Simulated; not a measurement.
CsAu:

```
Au Cs
1.0
     4.25800    0.00000    0.00000
     0.00000    4.25800    0.00000
     0.00000    0.00000    4.25800
Au Cs
1 1
Cartesian
  0.0000 0.0000 0.0000
  2.1290 2.1290 2.1290
```

Base run:

* Program: an electronic-structure code
* Functional: PBE0
* Potentials or basis: all-electron PAW datasets made for the crystal
* Cutoff: 340 eV (chosen from the basis error)
* k mesh: 4 × 4 × 4
* Occupations: fermi-dirac, width 0.05 eV
* Spin: no spin polarisation

Its results: band gap on the k mesh 1.76 eV, indirect (least direct gap 2.40 eV); pressure 1.1 GPa.

Problem. The run is repeated on the same cell with these changes: functional from PBE0 to HSE06. What comes out?

Solution. Band gap on the k mesh 1.16 eV, indirect (least direct gap 1.80 eV); pressure 1.1 GPa.

Caveats: spin-orbit coupling is left out, which moves the levels of the heavy elements.

A k mesh can miss the band edges.

Wall-clock times with 2 atoms in the input: HSE06 single point, 1.9 min; PBE0 single point, 2.3 min. They ran on one thread of Intel Xeon 6975P-C (Granite Rapids). This isn't a like-for-like benchmark. The hosts were shared, and the program was a development build.
